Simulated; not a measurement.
# Strain response of Sn$_{2}$Pt

Theory: DFT PBE, scalar-relativistic, plane waves, PAW. Settings: 420 eV cutoff, 8×8×6 k-mesh, Gaussian smearing of 0.10 eV, no spin polarisation.

Reference structure (relaxed):

```xyz
6
Lattice="3.2767 3.2767 0.0000 -3.2767 3.2767 0.0000 0.0000 0.0000 6.5535" Properties=species:S:1:pos:R:3 pbc="T T T"
Sn   -1.6384    1.6384    4.9151
Sn    1.6384    1.6384    4.9151
Sn    1.6384    1.6384    1.6384
Sn   -1.6384    1.6384    1.6384
Pt    0.0000    0.0000    0.0000
Pt    0.0000    3.2767    3.2767
```

Deformation: biaxial strain in the a-b plane, with the length and tilt of c and the atoms relaxed, all within the symmetry that the strain leaves. Energies are extrapolated to zero smearing. On this cell's mesh the reference holds a stress of up to 0.32 GPa.

Spin–orbit coupling is left out, which can shift energies with elements as heavy as these.

| strain (%) | ΔE (meV/atom) | a (Å) | b (Å) | c (Å) |
| --- | --- | --- | --- | --- |
| -4.5 | 42.0 | 4.425 | 4.425 | 6.876 |
| -3.0 | 16.9 | 4.495 | 4.495 | 6.761 |
| -1.5 | 2.9 | 4.565 | 4.565 | 6.659 |
| +0.0 | 0.0 | 4.634 | 4.634 | 6.553 |
| +1.5 | 5.9 | 4.704 | 4.704 | 6.465 |
| +3.0 | 19.5 | 4.773 | 4.773 | 6.372 |
| +4.5 | 38.5 | 4.843 | 4.843 | 6.276 |

**Question.** What stiffness (1/V) d²E/dε² at zero strain does a cubic fit over all points give?

**Answer.** A cubic fit gives (1/V) d²E/dε² = 272 GPa at zero strain (twice the biaxial modulus).

**Question.** How does the free axis c answer a small strain?

**Answer.** Between the innermost points its strain is -0.99 times the applied one.

Wall time of the runs with 6 atoms in the input, where recorded: PBE single point, 19 s; PBE cell relaxation (6 runs), 37 to 51 s each. They ran on one thread (processor not recorded). Launch command of the longest: `dft run input.yaml --threads 1 --pin off --max-ram 1331MiB --backend cpu --events-out ev --progress --plain --runs-dir out`. Each time covers all that its run computed. The program was a development build.
